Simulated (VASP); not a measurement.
# C in VASP: further runs

One slab, C, is run at these levels: rev-vdW-DF2, LDA, PBE+D3(BJ); tasks: relaxation of cell and atoms.

Everything below comes from runs of VASP 6.6.1. Logs are shortened: lines on timing, memory, paths and dates and some standing lists are left out, and cuts for length are marked.

## 1. Starting point

The cell holds a slab with vacuum, 6 atoms: a = 2.464 Å, b = 2.464 Å, c = 25.803 Å, α = 90.00°, β = 90.00°, γ = 120.00°.

The slab is cut from a database's or a generator's crystal, which needn't be the stable form of the element.

## 2. Relaxation of cell and atoms, rev-vdW-DF2

Contents of INCAR:

```
  PREC = Accurate
  ENCUT = 600
  EDIFF = 1E-7
  ISMEAR = 0
  SIGMA = 0.03
  LREAL = False
  LASPH = True
  NELM = 80
  ALGO = Normal
  ISIF = 3
  LWAVE = False
  LCHARG = False
  GGA = MK
  LUSE_VDW = True
  AGGAC = 0.0
  PARAM1 = 0.1234
  PARAM2 = 0.711357
  ZAB_VDW = -1.8867
  IBRION = 2
  NSW = 90
  EDIFFG = -0.005
  LATTICE_CONSTRAINTS = .TRUE. .TRUE. .FALSE.
  KPAR = 2
```

Contents of KPOINTS:

```
Automatic mesh
0
Gamma
  15 15 1
```

Contents of POSCAR:

```
C                                       
1.0
    2.4644932444     -0.0000000000      0.0000000000
   -1.2322466222      2.1343137574      0.0000000000
    0.0000000000      0.0000000000     25.8030730000
  C             
     6
Direct
     0.0000000000000000    0.0000000000000000    0.3708652277979637
     0.6666666699999979    0.3333333400000029    0.3708363827606251
     0.0000000000000000    0.0000000000000000    0.5000000000000000
     0.3333333300000021    0.6666666599999971    0.5000000000000000
     0.0000000000000000    0.0000000000000000    0.6291347722020364
     0.6666666699999979    0.3333333400000029    0.6291636172393746
```

Potentials or basis: VASP PAW PBE potentials, release 64 (C).

Launch:

```
cat potpaw_PBE.64/C/POTCAR > POTCAR
mpirun -np 2 vasp_std > vasp.out
```

OUTCAR:

```text
PREC = Accurate
   ENCUT = 600
   EDIFF = 1E-7
   ISMEAR = 0
   LREAL = False
   LASPH = True
   NELM = 80
   ISIF = 3
   GGA = MK
   IBRION = 2
   NSW = 90
   EDIFFG = -0.005

 ion  position               nearest neighbor table
   1  0.000  0.000  0.371-   2 1.42   2 1.42   2 1.42
   2  0.667  0.333  0.371-   1 1.42   1 1.42   1 1.42
   3  0.000  0.000  0.500-   4 1.42   4 1.42   4 1.42
   4  0.333  0.667  0.500-   3 1.42   3 1.42   3 1.42
   5  0.000  0.000  0.629-   6 1.42   6 1.42   6 1.42
   6  0.667  0.333  0.629-   5 1.42   5 1.42   5 1.42

  LATTYP: Found a hexagonal cell.
 ALAT       =     2.4644932444
 C/A-ratio  =    10.4699305054

  Lattice vectors:

 A1 = (   2.4644932444,   0.0000000000,   0.0000000000)
 A2 = (  -1.2322466222,   2.1343137574,   0.0000000000)
 A3 = (   0.0000000000,   0.0000000000,  25.8030730000)

Analysis of symmetry for initial positions (statically):
=====================================================================
 Subroutine PRICEL returns:
 Original cell was already a primitive cell.

 Routine SETGRP: Setting up the symmetry group for a
 hexagonal supercell.

 Subroutine GETGRP returns: Found 12 space group operations
 (whereof 12 operations were pure point group operations)
 out of a pool of 24 trial point group operations.

The static configuration has the point symmetry D_3h.

Analysis of symmetry for dynamics (positions and initial velocities):
=====================================================================
 Subroutine PRICEL returns:
 Original cell was already a primitive cell.

 Routine SETGRP: Setting up the symmetry group for a
 hexagonal supercell.

 Subroutine GETGRP returns: Found 12 space group operations
 (whereof 12 operations were pure point group operations)
 out of a pool of 24 trial point group operations.

The dynamic configuration has the point symmetry D_3h.

 Subroutine INISYM returns: Found 12 space group operations
 (whereof 12 operations are pure point group operations),
 and found     1 'primitive' translations

----------------------------------------------------------------------------------------

                                     Primitive cell

  volume of cell :     135.7242

  direct lattice vectors                    reciprocal lattice vectors
     2.464493244  0.000000000  0.000000000     0.405762930  0.234267337  0.000000000
    -1.232246622  2.134313757  0.000000000     0.000000000  0.468534674  0.000000000
     0.000000000  0.000000000 25.803073000     0.000000000  0.000000000  0.038755074

  length of vectors
     2.464493244  2.464493245 25.803073000     0.468534674  0.468534674  0.038755074

  position of ions in fractional coordinates (direct lattice)
     0.000000000  0.000000000  0.370865228
     0.666666670  0.333333340  0.370836383
     0.000000000  0.000000000  0.500000000
     0.333333330  0.666666660  0.500000000
     0.000000000  0.000000000  0.629134772
     0.666666670  0.333333340  0.629163617

  ion indices of the primitive-cell ions
   primitive index   ion index
                 1           1
                 2           2
                 3           3
                 4           4
                 5           5
                 6           6

----------------------------------------------------------------------------------------

 KPOINTS: Automatic mesh

Automatic generation of k-mesh.
 Grid dimensions read from file:
 generate k-points for:   15   15    1

 Generating k-lattice:

  Cartesian coordinates                     Fractional coordinates (reciprocal lattice)
     0.027050862  0.015617822  0.000000000     0.066666667  0.000000000  0.000000000
     0.000000000  0.031235645  0.000000000     0.000000000  0.066666667  0.000000000
     0.000000000  0.000000000  0.038755074     0.000000000  0.000000000  1.000000000

  Length of vectors
     0.031235645  0.031235645  0.038755074

  Shift w.r.t. Gamma in fractional coordinates (k-lattice)
     0.000000000  0.000000000  0.000000000

 Subroutine IBZKPT returns following result:
 ===========================================

 Found     27 irreducible k-points:

 Following reciprocal coordinates:
            Coordinates               Weight
  0.000000  0.000000  0.000000      1.000000
  0.066667  0.000000  0.000000      6.000000
  0.133333  0.000000  0.000000      6.000000
  0.200000  0.000000  0.000000      6.000000
  0.266667  0.000000  0.000000      6.000000
  0.333333  0.000000  0.000000      6.000000
[... 16 lines left out ...]
  0.333333  0.200000  0.000000     12.000000
  0.400000  0.200000  0.000000      6.000000
 [... further k-points ...]
   k-points           NKPTS =     27   k-points in BZ     NKDIM =     27   number of bands    NBANDS=     16
   number of dos      NEDOS =    301   number of ions     NIONS =      6
   total plane-waves  NPLWV =  84000
   dimension x,y,z NGX =    20 NGY =   20 NGZ =  210
   dimension x,y,z NGXF=    40 NGYF=   40 NGZF=  420
   ions per type =               6
   NGX,Y,Z   is equivalent  to a cutoff of  13.49, 13.49, 13.53 a.u.
   NGXF,Y,Z  is equivalent  to a cutoff of  26.98, 26.98, 27.06 a.u.
 SYSTEM =  unknown system
   PREC   = accura    normal or accurate (medium, high low for compatibility)
   ISTART =      0    job   : 0-new  1-cont  2-samecut
   ICHARG =      2    charge: 1-file 2-atom 10-const
   ISPIN  =      1    spin polarized calculation?
   LNONCOLLINEAR =      F non collinear calculations
   LSORBIT =      F    spin-orbit coupling
   LASPH  =      T    aspherical Exc in radial PAW
   ENCUT  =  600.0 eV  44.10 Ry    6.64 a.u.   4.92  4.92 51.54*2*pi/ulx,y,z
   NELM   =     80;   NELMIN=  2; NELMDL= -5     # of ELM steps
   EDIFF  = 0.1E-06   stopping-criterion for ELM
   LREAL  =      F    real-space projection
   EDIFFG = -.5E-02   stopping-criterion for IOM
   NSW    =     90    number of steps for IOM
   IBRION =      2    ionic relax: 0-MD 1-quasi-New 2-CG
   NFREE  =      1    steps in history (QN), initial steepest desc. (CG)
   ISIF   =      3    stress and relaxation
   ISYM   =      2    0-nonsym 1-usesym 2-fastsym
   POTIM  = 0.5000    time-step for ionic-motion
   TEBEG  =    0.0;   TEEND  =   0.0 temperature during run
   PSTRESS=    0.0 pullay stress
   NELECT =      24.0000    total number of electrons
   NUPDOWN=      -1.0000    fix difference up-down
   EMIN   =  10.00;   EMAX   =-10.00  energy-range for DOS
   EFERMI =   0.00;   METHOD = LEGACY
   ISMEAR =     0;   SIGMA  =   0.03  broadening in eV -4-tet -1-fermi 0-gaus
   EFERMI_NEDOS =   21; number of points for ismear=-14 and -15
   IALGO  =     38    algorithm
   IMIX   =      4    mixing-type and parameters
     AMIX     =   0.40;   BMIX     =  1.00
     AMIX_MAG =   1.60;   BMIX_MAG =  1.00
  volume/ion in A,a.u.               =      22.62       152.65
  Fermi-wavevector in a.u.,A,eV,Ry     =   0.918881  1.736434 11.487985  0.844343
  Thomas-Fermi vector in A             =   2.044013
   LORBIT       =      0    0 simple, 1 ext, 2 COOP (PROOUT), +10 PAW based schemes
   GGA     = MK    functional components
   LHFCALC =     F    Hartree Fock is set to
   AEXX    =    0.0000 exact exchange contribution
   IVDW_NL    =     1    kernel type
   BPARAM     = 6.3000
   IVDW    =     0    specifies the selected vdW correction
   LEPSILON=     F    determine dielectric tensor
   LRPA    =     F    only Hartree local field effects (RPA)
 conjugate gradient relaxation of ions
 non-spin polarized calculation
 Gauss-broadening in eV      SIGMA  =   0.03
  energy-cutoff  :      600.00
  volume of cell :      135.72
 maximum number of plane-waves:      4605
 NGX is ok and might be reduce to    20
   NGX =  9   NGY =  9   NGZ =103

 number of electron      24.0000001 magnetization

 Free energy of the ion-electron system (eV)
  ---------------------------------------------------
  ext. energy  EPLUGINS =         0.00000000
  ---------------------------------------------------
  free energy    TOTEN  =       -49.61684796 eV

  energy without entropy =      -49.61628279  energy(sigma->0) =      -49.61656537

 E-fermi :  -0.9190     XC(G=0):  -4.6267

 val. band max:       -0.9245021150   @ k =   0.3333   0.3333   0.0000
 cond. band min:      -0.9176746876   @ k =   0.3333   0.3333   0.0000
 fundamental gap:      0.0068274274
 Fermi energy:        -0.9190398135

 k-point     1 :       0.0000    0.0000    0.0000
  band No.  band energies     occupation
      1     -20.4644      2.00000
      2     -20.3586      2.00000
      3     -20.2320      2.00000
      4      -9.2461      2.00000
      5      -8.5558      2.00000
      6      -7.7703      2.00000
[... 8 lines left out ...]
     15       3.4708      0.00000
     16       4.2243      0.00000

 k-point     2 :       0.0667    0.0000    0.0000
  band No.  band energies     occupation
      1     -20.3588      2.00000
      2     -20.2538      2.00000
      3     -20.1279      2.00000
      4      -9.1178      2.00000
      5      -8.4302      2.00000
      6      -7.6480      2.00000
[... 8 lines left out ...]
     15       3.6161      0.00000
     16       4.3687      0.00000

 k-point     3 :       0.1333    0.0000    0.0000
  band No.  band energies     occupation
      1     -20.0430      2.00000
      2     -19.9402      2.00000
      3     -19.8165      2.00000
      4      -8.7346      2.00000
      5      -8.0552      2.00000
      6      -7.2837      2.00000
[... 8 lines left out ...]
     15       4.0517      0.00000
     16       4.8018      0.00000
[... 362 lines left out ...]
 k-point    23 :       0.3333    0.2000    0.0000
  band No.  band energies     occupation
      1     -15.5185      2.00000
      2     -15.4499      2.00000
      3     -15.3592      2.00000
      4     -12.5622      2.00000
      5     -12.5178      2.00000
      6     -12.4504      2.00000
[... 8 lines left out ...]
     15       1.3868      0.00000
     16       8.9884      0.00000

 k-point    24 :       0.4000    0.2000    0.0000
  band No.  band energies     occupation
      1     -14.5564      2.00000
      2     -14.5220      2.00000
      3     -14.4720      2.00000
      4     -13.5668      2.00000
      5     -13.5538      2.00000
      6     -13.5111      2.00000
[... 8 lines left out ...]
     15       0.5036      0.00000
     16       9.5877      0.00000

 [... further k-points ...]

------------------------ aborting loop because EDIFF is reached ----------------------------------------

  FORCE on cell =-STRESS in cart. coord.  units (eV):
  Direction    XX          YY          ZZ          XY          YZ          ZX
  --------------------------------------------------------------------------------------
  -------------------------------------------------------------------------------------
  Total        0.0007998      0.0007998     -0.1199549      0.0000000     -0.0000000      0.0000000
  in kB        0.0094414      0.0094414     -1.4160264      0.0000000     -0.0000000      0.0000000
  external PRESSURE =      -0.4657145 kB  Pullay stress =       0.0000000 kB

 VOLUME and BASIS-vectors are now :
 -----------------------------------------------------------------------------
  energy-cutoff  :      600.00
  volume of cell :      135.72
      direct lattice vectors                 reciprocal lattice vectors
     2.464493244  0.000000000  0.000000000     0.405762930  0.234267337  0.000000000
    -1.232246622  2.134313757  0.000000000     0.000000000  0.468534674  0.000000000
     0.000000000  0.000000000 25.803073000     0.000000000  0.000000000  0.038755074

 POSITION                                       TOTAL-FORCE (eV/Angst)
 -----------------------------------------------------------------------------------
      0.00000      0.00000      9.56946        -0.000000      0.000000     -0.001301
      1.23225      0.71144      9.56872         0.000000     -0.000000      0.003533
      0.00000      0.00000     12.90154         0.000000      0.000000      0.000000
      0.00000      1.42288     12.90154         0.000000      0.000000      0.000000
      0.00000      0.00000     16.23361        -0.000000     -0.000000      0.001301
      1.23225      0.71144     16.23435         0.000000     -0.000000     -0.003533
 -----------------------------------------------------------------------------------
    total drift:                               -0.000001     -0.000002      0.000000

  FREE ENERGIE OF THE ION-ELECTRON SYSTEM (eV)
  ---------------------------------------------------
  free  energy   TOTEN  =       -49.6168479558 eV

  energy  without entropy=      -49.6162827867  energy(sigma->0) =      -49.61656537

Total vdW correction in eV:      3.3876736

 reached required accuracy - stopping structural energy minimisation
```

It took 5.2 min on 2 MPI ranks of Intel Xeon Platinum 8259CL at 2.50GHz (Skylake/Cascade Lake), shared host; peak memory 0.69 GiB.

Results:

```
Free energy                  : -49.6168 eV
Largest force after relaxing : 0.004 eV/Å
Band gap on the k mesh       : 0.01 eV, direct
```

Forces on the atoms (eV/Å):
```
C    0.000  0.000 -0.001
C    0.000  0.000  0.004
C    0.000  0.000  0.000
C    0.000  0.000  0.000
C    0.000  0.000  0.001
C    0.000  0.000 -0.004
```

Final structure:
```xyz
6
Lattice="2.4645 0.0000 0.0000 -1.2322 2.1343 0.0000 0.0000 0.0000 25.8031" Properties=species:S:1:pos:R:3 pbc="T T T"
C     0.0000    0.0000    9.5695
C     1.2322    0.7114    9.5687
C     0.0000    0.0000   12.9015
C     0.0000    1.4229   12.9015
C     0.0000    0.0000   16.2336
C     1.2322    0.7114   16.2344
```

Levels at points of the mesh, in eV from the valence-band top:
| k point | band 8 | band 9 | band 10 | band 11 | band 12 | band 13 | band 14 | band 15 | band 16 |
| --- | --- | --- | --- | --- | --- | --- | --- | --- | --- |
| (0.00, 0.00, 0.00) | -3.07 | -3.07 | -3.07 | -3.04 | -3.04 | 3.15 | 3.33 | 4.40 | 5.15 |

Caveat: the relaxation stopped at its first step, so nothing moved; the PAW data sets were made with another functional, which shifts forces and pressure a little.

## 3. Relaxation of cell and atoms, LDA

This run uses another cell than the first one, of 22.67 Å³/atom, 1.002 times its volume.

Contents of INCAR:

```
SYSTEM = C
  PREC = Accurate
  ENCUT = 600
  EDIFF = 1E-6
  ISMEAR = 0
  SIGMA = 0.03
  LREAL = .False.
  LASPH = .True.
  NELM = 80
  ALGO = Normal
  ISIF = 3
  LWAVE = .False.
  LCHARG = .False.
  IBRION = 2
  NSW = 90
  EDIFFG = -0.01
  LATTICE_CONSTRAINTS = .TRUE. .TRUE. .FALSE.
  KPAR = 2
```

Contents of KPOINTS:

```
Automatic mesh
0
Gamma
  15 15 1
  0 0 0
```

Contents of POSCAR:

```
C
1.0
    2.4672912600      0.0000000000      0.0000000000
   -1.2336456300      2.1367369100      0.0000000000
    0.0000000000      0.0000000000     25.8030730000
C
6
Direct
    0.0000000000      0.0000000000      0.3487956600
    0.6666666700      0.3333333400      0.3487956600
    0.0000000000      0.0000000000      0.5000000000
    0.3333333300      0.6666666600      0.5000000000
    0.0000000000      0.0000000000      0.6512043400
    0.6666666700      0.3333333400      0.6512043400
```

Potentials or basis: VASP PAW LDA potentials, release 64 (C).

Launch:

```
cat potpaw_LDA.64/C/POTCAR > POTCAR
mpirun -np 2 vasp_std > vasp.out
```

It took 7.1 min on 2 MPI ranks of Intel Xeon Platinum 8559C (Emerald Rapids), shared host; peak memory 0.23 GiB.

It converged, with:

* Free energy: -60.6437 eV
* Relaxed volume: 22.29 Å³/atom
* Relaxed cell: a = 2.446 Å, b = 2.446 Å, c = 25.803 Å, α = 90.00°, β = 90.00°, γ = 120.00°
* Space group after relaxing (to 0.05 Å): P-6m2 (No. 187)
* Energy gained by relaxing: 12.3 meV/atom
* Ionic steps: 36
* Band gap on the k mesh: 0.00 eV, direct

The path:
```
step  energy change (eV)  largest force (eV/Å)  pressure (GPa)  volume (Å³)
   1              0.0000                0.0248           -2.95       136.03
   2              0.1444                0.0239            7.13       128.45
   3             -0.0303                0.0233           -0.25       133.77
   4             -0.0303                0.0232           -0.19       133.73
   5             -0.0303                0.0232           -0.14       133.68
   6             -0.0304                0.0219           -0.30       133.81
   7             -0.0304                0.0220           -0.26       133.78
   8             -0.0304                0.0226           -0.26       133.78
   9             -0.0306                0.0248           -0.26       133.78
  10             -0.0310                0.0290           -0.27       133.79
  11             -0.0317                0.0372           -0.28       133.80
  12             -0.0332                0.0542           -0.31       133.82
  13             -0.0360                0.0876           -0.37       133.86
  14             -0.0414                0.1539           -0.48       133.95
  15             -0.0504                0.2843           -0.69       134.13
  16             -0.0542                0.5264           -1.05       134.48
  17             -0.0559                0.4219           -0.90       134.32
  18             -0.0559                0.4213           -0.90       134.32
  19             -0.0560                0.4205           -0.89       134.31
  20             -0.0563                0.4193           -0.88       134.31
  21             -0.0568                0.4174           -0.87       134.29
  22             -0.0578                0.4125           -0.83       134.27
  23             -0.0596                0.4032           -0.76       134.21
  24             -0.0628                0.3833           -0.61       134.11
  25             -0.0668                0.3411           -0.30       133.89
  26             -0.0613                0.3008            0.36       133.47
  27             -0.0674                0.3288           -0.18       133.81
  28             -0.0688                0.2890           -0.16       133.80
  29             -0.0720                0.1707           -0.13       133.76
  30             -0.0730                0.0683           -0.06       133.69
  31             -0.0734                0.0209           -0.09       133.72
  32             -0.0734                0.0265           -0.09       133.72
  33             -0.0734                0.0254           -0.08       133.71
  34             -0.0735                0.0229           -0.06       133.69
  35             -0.0735                0.0171           -0.01       133.66
  36             -0.0736                0.0019           -0.09       133.72
```

Final structure:
```
CELL_PARAMETERS angstrom
2.44626 0.00000 0.00000
-1.22313 2.11852 0.00000
0.00000 0.00000 25.80307
ATOMIC_POSITIONS crystal
C 0.00000 0.00000 0.37096
C 0.66667 0.33333 0.37093
C 0.00000 0.00000 0.50000
C 0.33333 0.66667 0.50000
C 0.00000 0.00000 0.62904
C 0.66667 0.33333 0.62907
```

Levels at points of the mesh, in eV from the valence-band top:
```
           k point  band 8  band 9  band 10  band 11  band 12  band 13  band 14  band 15  band 16
(0.00, 0.00, 0.00)   -3.00   -3.00    -3.00    -2.97    -2.97     3.53     3.84     4.67     5.39
```

(Continued in part 2 of 2.)
